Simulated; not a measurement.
A relaxation computed with an electronic-structure code, from input to last step.

```yaml
crystal:
  lattice:
    - [3.2896003665, 0.0, 0.0]
    - [-1.6448001832, 2.8488774857, 0.0]
    - [0.0, 0.0, 8.6235093374]
  atoms:
    - { symbol: Nb, position: [0.6666666667, 0.3333333333, 0.5] }
    - { symbol: In, position: [0.3333333333, 0.6666666667, 0.0] }
    - { symbol: S, position: [0.3333333333, 0.6666666667, 0.6789846647] }
    - { symbol: S, position: [0.3333333333, 0.6666666667, 0.3210153353] }
basis:
  ecutwfc: 500
kpoints:
  mp_grid: { grid: [15, 15, 6] }
hamiltonian:
  xc: r2scan
scf:
  occupations: { method: gaussian, width: 0.1 }
output:
  forces: true
  stress: true
  eigenvalues: true
relax:
  adjacent_minimum: "off"
  f_tol: 0.01
  max_steps: 30
  cell: { stress_tol: 0.1, fix: [volume] }
```

```bash
dft run input.yaml --threads 1 --pin off --max-ram 2560MiB --backend cpu --events-out ev --progress --plain --runs-dir out
```

Computed with DFT r2SCAN, scalar-relativistic, plane waves, PAW.

The volume is held at 0.97 times that of the relaxed cell.

Of 5 frames 4 are shown, positions in Å and forces in eV/Å; the SCF threshold varies from step to step. Steps run on the plane waves of an earlier cell, with a Pulay correction in the pressure. The basis is chosen afresh for the last frame, the zero of the energies, and at times for earlier ones too; energy and pressure step there, also at an unchanged geometry.

```xyz
4
Lattice="3.2896 0.0000 0.0000 -1.6448 2.8489 0.0000 0.0000 0.0000 8.6235" Properties=species:S:1:pos:R:3:forces:R:3 pbc="T T T" step=1 free_energy_over_end_meV_per_atom=2.56 pressure_GPa=3.13
Nb    1.6448    0.9496    4.3118    0.0000    0.0000    0.0000
In    0.0000    1.8993    0.0000    0.0000    0.0000    0.0000
S     0.0000    1.8993    5.8552    0.0000    0.0000    0.4208
S     0.0000    1.8993    2.7683    0.0000    0.0000   -0.4208
4
Lattice="3.2872 0.0000 0.0000 -1.6436 2.8468 0.0000 0.0000 0.0000 8.6363" Properties=species:S:1:pos:R:3:forces:R:3 pbc="T T T" step=2 free_energy_over_end_meV_per_atom=0.59 pressure_GPa=1.41
Nb    1.6436    0.9489    4.3181    0.0000    0.0000    0.0000
In    0.0000    1.8978    0.0000    0.0000    0.0000    0.0000
S     0.0000    1.8978    5.8959    0.0000    0.0000   -0.1613
S     0.0000    1.8978    2.7404    0.0000    0.0000    0.1613
4
Lattice="3.2974 0.0000 0.0000 -1.6487 2.8557 0.0000 0.0000 0.0000 8.5826" Properties=species:S:1:pos:R:3:forces:R:3 pbc="T T T" step=3 free_energy_over_end_meV_per_atom=0.07 pressure_GPa=1.75
Nb    1.6487    0.9519    4.2913    0.0000    0.0000    0.0000
In    0.0000    1.9038    0.0000    0.0000    0.0000    0.0000
S     0.0000    1.9038    5.8537    0.0000    0.0000   -0.0067
S     0.0000    1.9038    2.7289    0.0000    0.0000    0.0067
4
Lattice="3.2937 0.0000 0.0000 -1.6469 2.8525 0.0000 0.0000 0.0000 8.6019" Properties=species:S:1:pos:R:3:forces:R:3 pbc="T T T" step=5 free_energy_over_end_meV_per_atom=0.00 pressure_GPa=1.81
Nb    1.6469    0.9508    4.3009    0.0000    0.0000    0.0000
In    0.0000    1.9016    0.0000    0.0000    0.0000    0.0000
S     0.0000    1.9016    5.8653    0.0000    0.0000    0.0006
S     0.0000    1.9016    2.7366    0.0000    0.0000   -0.0006
```

Time: 3.5 min on 1 thread of Arm Neoverse V1, on a shared host, peak memory 0.61 GiB.